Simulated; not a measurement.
Runs of the program on Bi. Symmetry: Im-3m, No. 229, cubic system. Conventional cell: a = 3.963 Å, b = 3.963 Å, c = 3.963 Å, α = 90.00°, β = 90.00°, γ = 90.00°. Around Bi (site symmetry m-3m) lie 8 Bi at 3.43 Å. This isn't the form of Bi at room conditions, which is rhombohedral.

| task | level | cell | k mesh | cutoff (eV) | smearing | phonon path | basis error allowed | mesh quality | gap on the mesh (eV) | pressure (GPa) | relaxed volume (Å³/atom) |
| --- | --- | --- | --- | --- | --- | --- | --- | --- | --- | --- | --- |
| relaxation of cell and atoms | RPBE+D4 | relaxed | 9 × 9 × 9 | - | fermi-dirac 0.05 eV | - | 0.001 eV/atom | not flagged | - | 0.0 | (b) |
| single point | PBE | as given | 9 × 9 × 9 | 159 | gaussian 0.026 eV | - | 0.001 eV/atom | not flagged | none | 0.9 | - |
| single point | PBE | as given | 9 × 9 × 9 | 159 | gaussian 0.012 eV | - | 0.001 eV/atom | not flagged | none | 0.9 | - |
| single point | PBE | as given | 4 × 4 × 4 | 139 | fermi-dirac 0.02 eV | - | 0.003 eV/atom | coarse | none | 2.4 | - |
| elastic constants | LDA | as given | 7 × 7 × 7 | 173 | fermi-dirac 0.05 eV | - | 0.001 eV/atom | coarse | none | -2.3 | - |
| single point | PBE | as given | 9 × 9 × 9 | 159 | gaussian 0.016 eV | - | 0.001 eV/atom | not flagged | none | 0.9 | - |
| band structure | BLYP | as given | 9 × 9 × 9 | 160 | fermi-dirac 0.05 eV | - | 0.001 eV/atom | not flagged | - | 5.0 | - |
| band structure | revPBE | as given | 9 × 9 × 9 | 159 | fermi-dirac 0.05 eV | - | 0.001 eV/atom | not flagged | - | (a) | - |
| relaxation of cell and atoms | RPBE+D3(BJ) | relaxed | 9 × 9 × 9 | - | fermi-dirac 0.05 eV | - | 0.001 eV/atom | not flagged | - | 0.0 | 22.52 |
| single point | PBE | as given | 9 × 9 × 9 | 159 | gaussian 0.025 eV | - | 0.001 eV/atom | not flagged | none | 0.9 | - |

Alike in all rows: potentials or basis all-electron LAPW, scalar-relativistic; no spin polarisation.

Task: Fill in the values left out.

Result: (a) 1.9; (b) 29.94.

Caveats: some runs use coarse meshes; spin-orbit coupling is left out, which moves the levels of the heavy elements; the k mesh is thin for a metal, which can move the energy by tens of meV per atom (some runs); a metal's response needs a denser mesh (some runs); the elastic tensor has a negative eigenvalue, so either the cell is unstable as it stands or the mesh is too thin (some runs); the volume moved by over 15 % (some runs).

A k mesh can miss the band edges, and the runs leave out spin-orbit coupling on Bi.

A gap of «none» marks a metal or a gap under the smearing width.

Wall time of the runs: PBE single point (5 runs), 2.6 to 7.8 s each; revPBE band structure, 11 s; BLYP band structure, 11 s; RPBE+D4 cell relaxation, 22 s; RPBE+D3(BJ) cell relaxation, 26 s; LDA elastic-constant run, 37 s. They ran on one thread of Intel Xeon at 2.5 GHz (Skylake/Cascade Lake). Launch command: `dft run input.yaml --threads 1 --pin off --max-ram 3072MiB --backend cpu --events-out ev --progress --plain --runs-dir out`. This isn't a like-for-like benchmark. The hosts were shared with other jobs. The program was a development build.
